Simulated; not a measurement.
# TiPd (Pm-3m): notebook

The runs below take TiPd through band structure, phonons, elastic constants, with BLYP, PBE.

Everything below comes from runs of the program. Logs are shortened: lines on timing, memory, paths and dates and some standing lists are left out, and cuts for length are marked.

## Step 1: The structure

It takes space group Pm-3m (No. 221, cubic). Conventional cell: a = 3.180 Å, b = 3.180 Å, c = 3.180 Å, α = 90.00°, β = 90.00°, γ = 90.00°. Around Pd (site symmetry m-3m) lie 8 Ti at 2.75 Å. Ti (site symmetry m-3m) has 8 Pd at 2.75 Å as nearest neighbours.

## Step 2: Band structure, BLYP

Input file input.yaml:

```yaml
crystal:
  lattice:
    - [3.18, 0.0, 0.0]
    - [0.0, 3.18, 0.0]
    - [0.0, 0.0, 3.18]
  atoms:
    - { symbol: Pd, position: [0.0, 0.0, 0.0] }
    - { symbol: Ti, position: [0.5, 0.5, 0.5] }
kpoints:
  mp_grid: { grid: [8, 8, 8] }
  band_path:
    path:
      - [0.0, 0.0, 0.0]
      - [0.0, 0.5, 0.0]
      - [0.5, 0.5, 0.0]
      - [0.0, 0.0, 0.0]
      - [0.5, 0.5, 0.5]
      - [0.0, 0.5, 0.0]
    npoints: 8
scf:
  occupations: { method: fermi_dirac, width: 0.05 }
hamiltonian:
  xc: blyp
  pseudopotentials: { kind: all_electron, lapw: { basis_error: 0.001 } }
output:
  forces: true
  stress: true
  eigenvalues: true
```

Potentials or basis: all-electron LAPW, scalar-relativistic.

The run is started by

```bash
> dft run input.yaml --threads 1 --pin off --max-ram 3072MiB --backend cpu --events-out ev --progress --plain --runs-dir out
```

The program printed:

```text
Warning: RAYON_NUM_THREADS=1 ignored (pool sized by the plan → 1); use --threads N
LAPW: plane waves up to 8.143 Å⁻¹, error target 1.0e-3 eV per atom; small_component_spin mean_spin; Ti in spheres of 1.345 Å, 12 of its electrons in bands, Dirac shells []; Pd in spheres of 1.409 Å, 28 of its electrons in bands, Dirac shells [] (how accurate: hamiltonian.pseudopotentials.lapw.basis_error, Limitations)
Engine: dft, aarch64-unknown-linux-gnu
Pseudopotentials: kind: all_electron
Pseudopotential: Pd, LAPW, valence charge 28, lapw/all_electron/scalar/gaussian/Pd, Koelling and Harmon's equation, gaussian nucleus
Pseudopotential: Ti, LAPW, valence charge 12, lapw/all_electron/scalar/gaussian/Ti, Koelling and Harmon's equation, gaussian nucleus
Functional definition: BLYP
  parameter beta = 0.0042
  parameter a = 0.04918
  parameter b = 0.132
  parameter c = 0.2533
  parameter d = 0.349
  exchange = b88_x(beta = beta)
  correlation = lyp_c(a = a, b = b, c = c, d = d)
Crystal: 2 atoms, lattice volume = 32.157 Å³
Basis set: ecut = 252.6433692270842 eV, 257 PW (Γ), exchange–correlation at level 2
Bands: 24, of which v1, the nominal top of the filled ones, is band 20 counted from 1 (19 counted from 0)
Symmetry: 48 space group operations
Space group: Pm-3m (ITA 221), of the structure as read, at distance tolerance 3.2e-5 Å
k-points: 35 of 512
Non-local potential: Pd, projectors of the file, none
Non-local potential: Ti, projectors of the file, none
Initial density: superposition of atomic densities (chi_scale 0.1, normalization cell, long waves kept (reshape's long-wave potential 0.00 eV rms))
Initial wavefunctions: plane waves of lowest kinetic energy (no species holds an atomic orbital)
Functional: x = b88, c = lyp
iter 1 solved again at ethr=3.72e-2 eV; its pass at ethr=1.00e-1 eV (dr2=1.49e1 eV) is discarded
SCF iter   1: F=—  HF=-160565.767259 eV  |F-HF|=—  |Δ(HF+E_count)|=         —  Δρ=1.59e-1  dr2=1.49e1  ethr=3.72e-2  ⟨swp⟩=2.0  Hψ=5493  notcnv=0
preconditioner: auto → Kerker (q_TF=auto, 2.829 Å⁻¹)  [metal: Δε(μ)=0.008 eV  Ē_g=3.649 eV  σ=0.050 eV  W_gap=0.04  n_scr=18 (ndim 8)  ℏωp=24.5 eV  f_vac=0.000  D(μ)=7.06/eV (n_scr^D=146)]
SCF iter   2: F=—  HF=-160580.765747 eV  |F-HF|=—  |Δ(HF+E_count)|=    1.50e1  Δρ=1.46e-1  dr2=1.24e1  ethr=3.72e-2  ⟨swp⟩=3.0  Hψ=2582  notcnv=0
preconditioner: auto → Resta (q_TF=auto, 2.829 Å⁻¹)  ε∞=3.8  [insulator: Δε(μ)=0.247 eV  Ē_g=17.568 eV  σ=0.050 eV  W_gap=0.84  n_scr=18 (ndim 8)  ℏωp=29.3 eV  f_vac=0.000  D(μ)=0.31/eV (n_scr^D=0)  ε∞_Penn≈3.8]
SCF iter   3: F=—  HF=-160566.155219 eV  |F-HF|=—  |Δ(HF+E_count)|=    1.46e1  Δρ=9.27e-2  dr2=5.12e0  ethr=3.10e-2  ⟨swp⟩=2.1  Hψ=2488  notcnv=0
iter 4 solved again at ethr=1.33e-4 eV; its pass at ethr=1.28e-2 eV (dr2=5.33e-2 eV) is discarded
SCF iter   4: F=—  HF=-160562.092217 eV  |F-HF|=—  |Δ(HF+E_count)|=    4.06e0  Δρ=1.05e-2  dr2=5.34e-2  ethr=1.33e-4  ⟨swp⟩=2.2  Hψ=4358  notcnv=0
SCF iter   5: F=—  HF=-160561.950208 eV  |F-HF|=—  |Δ(HF+E_count)|=   1.42e-1  Δρ=3.65e-3  dr2=3.71e-3  ethr=1.33e-4  ⟨swp⟩=2.9  Hψ=2715  notcnv=0
SCF iter   6: F=—  HF=-160561.950068 eV  |F-HF|=—  |Δ(HF+E_count)|=   1.40e-4  Δρ=1.14e-3  dr2=4.80e-4  ethr=9.28e-6  ⟨swp⟩=2.8  Hψ=2585  notcnv=0
SCF iter   7: F=—  HF=-160561.950194 eV  |F-HF|=—  |Δ(HF+E_count)|=   1.26e-4  Δρ=4.99e-4  dr2=7.91e-5  ethr=1.20e-6  ⟨swp⟩=2.6  Hψ=2575  notcnv=0
SCF iter   8: F=—  HF=-160561.950249 eV  |F-HF|=—  |Δ(HF+E_count)|=   5.58e-5  Δρ=2.90e-4  dr2=5.14e-5  ethr=1.98e-7  ⟨swp⟩=3.0  Hψ=2707  notcnv=0
SCF iter   9: F=—  HF=-160561.950236 eV  |F-HF|=—  |Δ(HF+E_count)|=   1.31e-5  Δρ=1.41e-4  dr2=1.22e-5  ethr=1.28e-7  ⟨swp⟩=2.0  Hψ=2552  notcnv=0
SCF iter  10: F=—  HF=-160561.950233 eV  |F-HF|=—  |Δ(HF+E_count)|=   3.61e-6  Δρ=5.82e-5  dr2=2.11e-6  ethr=3.05e-8  ⟨swp⟩=2.0  Hψ=2552  notcnv=0
SCF iter  11: F=—  HF=-160561.950232 eV  |F-HF|=—  |Δ(HF+E_count)|=   6.69e-7  Δρ=1.57e-5  dr2=1.56e-7  ethr=5.28e-9  ⟨swp⟩=2.0  Hψ=2552  notcnv=0
SCF iter  12: F=-160561.950232 eV  HF=-160561.950232 eV  |F-HF|=2.91e-11  |Δ(HF+E_count)|=   5.39e-8  Δρ=4.62e-7  dr2=1.33e-10  ethr=3.91e-10  ⟨swp⟩=2.0  Hψ=2552  notcnv=0
SCF 1 converged in 12 iterations: F = -160561.950232 eV  dr2 = 1.33e-10
NSCF: frozen V_eff on 41 k-points
SCF converged after 12 iterations
Free energy (F): -160561.950232 eV
Harris-Foulkes:  -160561.950232 eV  (|F-HF|=2.91e-11)
Internal energy: -160561.919839 eV  (E = F + TS)
E sigma→0 (E₀):  -160561.935036 eV
Entropy (-TS):   -0.030393 eV (-15.196 meV/atom)
Fermi energy:    18.399184 eV
--- Per-component energies (eV) ---
  E_band       = -3354.363869
  E_kinetic    = 166790.779244
  E_xc         = -5092.372508
  E_electrostatic = -322260.326575  (all electrons and nuclei)
  E_smearing   = -0.030393  (= −TS)
  E_closure    = 0.000000  (closes the sum)
  E_atoms      = -160552.354974  (free atoms, spherical and without spin; not in F)
  Σ components = -160561.950232   (vs F -160561.950232, Δ=0.00e0)
  Basis errors (estimates in eV, not in F): energy 2.2e-4 per atom: plane waves 1.7e-4 (8.8e-5 summed), levels above the bands 1.4e-21, relativity 1.5e-8, radial functions 4.8e-5, core shells 2.1e-7; eigenvalues (radial functions only) 2.0e-6; not estimated: angular momenta, meshes, grids; target (lapw.basis_error) 1.0e-3; muffin-tin radii Ti 1.345 Å, Pd 1.409 Å
--- Forces (eV/Å), atoms counted from 1 ---
  atom   1  Pd    -0.00000000     0.00000000     0.00000000
  atom   2  Ti    -0.00000000     0.00000000     0.00000000
  max |Σ_I F_I| component: 7.23e-30 eV/Å
--- Stress (GPa, compression-positive) ---
        5.688971       0.000000       0.000000
        0.000000       5.688971       0.000000
        0.000000       0.000000       5.688971
  P = ⅓ Tr σ = 5.6890 GPa (56.890 kbar)
--- Band table (eV; the first three rows and the last of 35) ---
  k-point 0: bands = ["-306.9709", "-306.9709", "-306.9709", "-306.9614", "-306.9614", "-66.6283", "-39.0105", "-32.3285", "-32.3285", "-32.3285", "-15.2581", "-15.2581", "-15.2581", "11.2842", "13.3606", "13.3606", "15.3848", "15.3848", "15.3848", "18.8516", "18.8516", "20.4392", "20.4392", "20.4392"]
  k-point 1: bands = ["-306.9709", "-306.9709", "-306.9709", "-306.9614", "-306.9614", "-66.6279", "-39.0089", "-32.3342", "-32.3279", "-32.3279", "-15.2815", "-15.2570", "-15.2570", "11.5638", "13.4606", "13.5220", "15.3402", "15.3402", "15.4365", "18.6939", "18.9076", "20.1022", "20.1022", "20.3565"]
  k-point 2: bands = ["-306.9709", "-306.9709", "-306.9709", "-306.9614", "-306.9614", "-66.6271", "-39.0050", "-32.3478", "-32.3265", "-32.3265", "-15.3377", "-15.2543", "-15.2543", "12.3310", "13.7287", "13.9566", "15.2364", "15.2364", "15.5681", "18.2864", "18.9517", "19.4476", "19.4476", "20.1504"]
  k-point 34: bands = ["-306.9709", "-306.9709", "-306.9709", "-306.9614", "-306.9614", "-66.6214", "-38.9704", "-32.3635", "-32.3635", "-32.3635", "-15.3830", "-15.3830", "-15.3830", "14.0976", "14.0976", "14.0976", "16.5033", "16.5033", "16.7771", "16.7771", "16.7771", "20.6388", "20.6388", "25.0228"]
```

It took 15 s on 1 thread of Arm Neoverse V1, shared host; peak memory 0.31 GiB.

Results:

| Quantity | Value |
| --- | --- |
| Free energy | -160561.9502 eV |
| Pressure | 5.7 GPa |
| Band gap along the path | none (metal or under the smearing width) |

Levels at the corners of the path, in eV from the Fermi level:
```csv
point,band 17,band 18,band 19,band 20,band 21,band 22,band 23,band 24
Γ,-3.01,-3.01,-3.01,0.45,0.45,2.04,2.04,2.04
X,-3.30,-3.26,-2.62,-0.79,-0.53,0.33,0.33,1.44
M,-3.93,-1.94,-0.75,0.72,0.72,0.86,2.09,2.09
Γ,-3.01,-3.01,-3.01,0.45,0.45,2.04,2.04,2.04
R,-1.90,-1.90,-1.62,-1.62,-1.62,2.24,2.24,6.62
X,-3.30,-3.26,-2.62,-0.79,-0.53,0.33,0.33,1.44
```

## Step 3: Phonons, PBE

Input file input.yaml:

```yaml
crystal:
  lattice:
    - [3.18, 0.0, 0.0]
    - [0.0, 3.18, 0.0]
    - [0.0, 0.0, 3.18]
  atoms:
    - { symbol: Pd, position: [0.0, 0.0, 0.0] }
    - { symbol: Ti, position: [0.5, 0.5, 0.5] }
kpoints:
  mp_grid: { grid: [6, 6, 6] }
scf:
  occupations: { method: fermi_dirac, width: 0.05 }
hamiltonian:
  xc: pbe
  pseudopotentials: { kind: all_electron, lapw: { basis_error: 0.001 } }
output: {}
phonons:
  method: fd
  supercell: [1, 1, 1]
```

Potentials or basis: all-electron LAPW, scalar-relativistic.

The run is started by

```bash
> dft run input.yaml --threads 1 --pin off --max-ram 3072MiB --backend cpu --events-out ev --progress --plain --runs-dir out
```

The program printed:

```text
Warning: RAYON_NUM_THREADS=1 ignored (pool sized by the plan → 1); use --threads N
LAPW: plane waves up to 8.409 Å⁻¹, error target 1.0e-3 eV per atom; small_component_spin mean_spin; Ti in spheres of 1.302 Å, 12 of its electrons in bands, Dirac shells []; Pd in spheres of 1.369 Å, 28 of its electrons in bands, Dirac shells [] (how accurate: hamiltonian.pseudopotentials.lapw.basis_error, Limitations)
[... 4 set-up lines as earlier in the session ...]
Functional definition: PBE
  parameter kappa = 0.804
  parameter beta = 0.06672455060314922
  exchange = pbe_x(kappa = kappa, mu = beta*pi^2/3)
  correlation = pbe_c(beta = beta)
Crystal: 2 atoms, lattice volume = 32.157 Å³
Basis set: ecut = 269.4380993877894 eV, 341 PW (Γ), exchange–correlation at level 2
[... 69 lines left out ...]
  Σ components = -160540.957410   (vs F -160540.957410, Δ=0.00e0)
  Basis errors (estimates in eV, not in F): energy 2.2e-4 per atom: plane waves 1.9e-4 (1.0e-4 summed), levels above the bands 1.7e-21, relativity 3.6e-8, radial functions 3.0e-5, core shells 5.2e-7; eigenvalues (radial functions only) 9.3e-7; not estimated: angular momenta, meshes, grids; target (lapw.basis_error) 1.0e-3; muffin-tin radii Ti 1.302 Å, Pd 1.369 Å
--- Forces (eV/Å), atoms counted from 1 ---
  atom   1  Pd    -0.00000000     0.00000000    -0.00000000
  atom   2  Ti    -0.00000000     0.00000000     0.00000000
  max |Σ_I F_I| component: 6.57e-30 eV/Å
--- Band table (eV; the first three rows and the last of 20) ---
  k-point 0: bands = ["-307.4871", "-307.4871", "-307.4871", "-307.4787", "-307.4787", "-67.1774", "-39.5216", "-32.8742", "-32.8742", "-32.8742", "-15.6852", "-15.6852", "-15.6852", "10.6575", "12.8433", "12.8433", "14.9272", "14.9272", "14.9272", "18.4132", "18.4132", "20.0867", "20.0867", "20.0867"]
  k-point 1: bands = ["-307.4871", "-307.4871", "-307.4871", "-307.4787", "-307.4787", "-67.1768", "-39.5188", "-32.8839", "-32.8732", "-32.8732", "-15.7257", "-15.6833", "-15.6833", "11.1469", "13.0212", "13.1198", "14.8462", "14.8462", "15.0142", "18.1325", "18.4955", "19.5235", "19.5235", "19.9468"]
  k-point 2: bands = ["-307.4871", "-307.4871", "-307.4871", "-307.4787", "-307.4787", "-67.1756", "-39.5132", "-32.9031", "-32.8712", "-32.8712", "-15.8060", "-15.6795", "-15.6795", "12.3624", "13.4451", "13.8034", "14.6928", "14.6928", "15.2031", "17.5028", "18.2618", "18.6871", "18.6871", "19.6533"]
  k-point 19: bands = ["-307.4871", "-307.4871", "-307.4871", "-307.4787", "-307.4787", "-67.1705", "-39.4813", "-32.9091", "-32.9091", "-32.9091", "-15.8119", "-15.8119", "-15.8119", "13.5832", "13.5832", "13.5832", "16.0327", "16.0327", "16.3011", "16.3011", "16.3011", "20.2956", "20.2956", "24.7177"]
--- Phonons: 2 displaced members + reference (amplitude 0.01 Å, Σ member SCF iterations 18) ---
  symmetry images taken by strict's conditions (phonons.symmetry_images: auto; settled by no image being taken that strict refuses)
  ASR residual: 8.156e-5 → 0.000e0 eV/Å²; symmetrization residual: 1.370e-5 eV/Å²
  largest component of a force at the reference: 6.3e-30 eV/Å
  ASR residual per site (eV/Å²): 8.16e-5 7.26e-5
  Γ frequencies (cm⁻¹): 0.00 0.00 0.00 166.52 166.52 166.52
  density of states and harmonic sums: on the 19×19×19 q-mesh, interpolated from the force constants of a 1×1×1 supercell (no non-analytic term)
  largest difference from the sums on the solved wave vectors: F 5.92e-1 eV, S 8.50e-4 and C_V 2.58e-4 eV/K
  zero-point energy: 0.042187 eV/cell   skipped modes (ω ≤ 0): 3   left out of the sums: 7.29e-5 of the cell's modes: C_V's classical limit lies that fraction below 3 k_B per atom; for a crystal, a wire or a layer, F and S can be off by more, and a phonons.interpolated_qmesh denser along its periods is the remedy for the sampling
```

phdos.tsv:

```text
# omega_inv_cm	omega_thz	g_bin_mean(omega)[modes/inv_cm]
# format = dft-phdos/2
# interpolated_qmesh = 19 19 19
# force_constants_supercell = 1 1 1
# lo_to_splitting: not included (the non-analytic LO-TO correction is not applied to the interpolated dynamical matrix; polar crystals: no LO-TO splitting at GAMMA, and LO and other optical branches, acoustic branches and sound speeds, and with them the density of states and the thermodynamics, can be off between the wave vectors that the force constants were sampled on, most near GAMMA; a larger extent of the force constants narrows that region and is not shown to mend the acoustic slopes)
# g_bin_mean(omega): the modes in a bin one row spacing wide, centred on omega, divided by that spacing. A flat band (one whose frequency is the same at every q-point) is counted whole in the row whose bin holds it (on the edge of two bins, in the lower row). The modes of the run's own cell are the sum of g_bin_mean times the row spacing in inv_cm (a plain sum, not the trapezoid rule); for a one-atom cell on a GAMMA-only q-mesh every row is zero, so that sum is 0, not 3
0.000000	0.000000	6.623599e-9
0.333047	0.009985	1.722136e-7
0.666095	0.019969	6.491127e-7
0.999142	0.029954	1.443945e-6
1.332190	0.039938	2.556709e-6
1.665237	0.049923	3.987406e-6
[... 493 lines left out ...]
166.190662	4.982271	1.846365e-3
166.523710	4.992255	7.101387e-5
```

Wall time 38 s (1 thread of Arm Neoverse V1, shared host); peak memory 0.3 GiB.

What came out:

- Free energy: -160540.9574 eV
- Band gap on the k mesh: none (metal or under the smearing width)
- Highest phonon frequency at Γ: 167 cm⁻¹

Phonon frequencies in cm⁻¹ (negative: imaginary):
```csv
q point,frequencies
"(0.000, 0.000, 0.000)",0 0 0 167 167 167
```

Caveat: the k mesh is thin for a metal, which can move the energy by tens of meV per atom; a metal's response needs a denser mesh.

(Part 1 of 2 ends here.)
